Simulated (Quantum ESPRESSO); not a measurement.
The system is KI.

```xyz
2
Lattice="4.2912 0.0000 0.0000 0.0000 4.2912 0.0000 0.0000 0.0000 4.2912" Properties=species:S:1:pos:R:3 pbc="T T T"
I     2.1456    2.1456    2.1456
K     0.0000    0.0000    0.0000
```

Measurements of this composition are mostly on another form, of space group No. 225.

| Item | Value |
| --- | --- |
| Program | Quantum ESPRESSO 7.5 |
| Task | single point |
| Functional | PBE |
| Potentials or basis | SSSP 1.3 efficiency PBE |
| Cutoff | 816 eV |
| Density cutoff | 6531 eV |
| k mesh | 6 × 6 × 6 |
| Occupations | fermi-dirac, width 0.05 eV |
| Spin | no spin polarisation |

On this cell: pressure 0.5 GPa; largest force zero by symmetry; band gap on the k mesh 3.33 eV, indirect (least direct gap 3.69 eV).

The same run follows on a disturbed copy (atoms moved at random, drawn with an rms of 0.05 Å):

```
I K
1.0
     4.29120    0.00000    0.00000
     0.00000    4.29120    0.00000
     0.00000    0.00000    4.29120
I K
1 1
Direct
  0.50744 0.48678 0.49268
  0.00179 0.00692 0.00960
```

Q: What does the disturbed cell give?

A: The energy moves by +1.9 meV/atom; pressure 0.5 GPa; largest force 0.067 eV/Å; band gap on the k mesh 3.34 eV, indirect (least direct gap 3.69 eV).

Forces on the atoms (eV/Å):
```
I   -0.014  0.050  0.042
K    0.014 -0.050 -0.042
```

Caveats: spin-orbit coupling is left out, which moves the levels of the heavy elements.

A k mesh can miss the band edges.

Time and hardware: of two timed runs behind this (PBE single point; inputs of 2 atoms), the shorter took 23 s of wall time and the longer 74 s, on one thread of Arm Neoverse V2. Launch command: `OMP_NUM_THREADS=1 pw.x -in pw.in > pw.out`. The hosts were shared, so the times are rough.
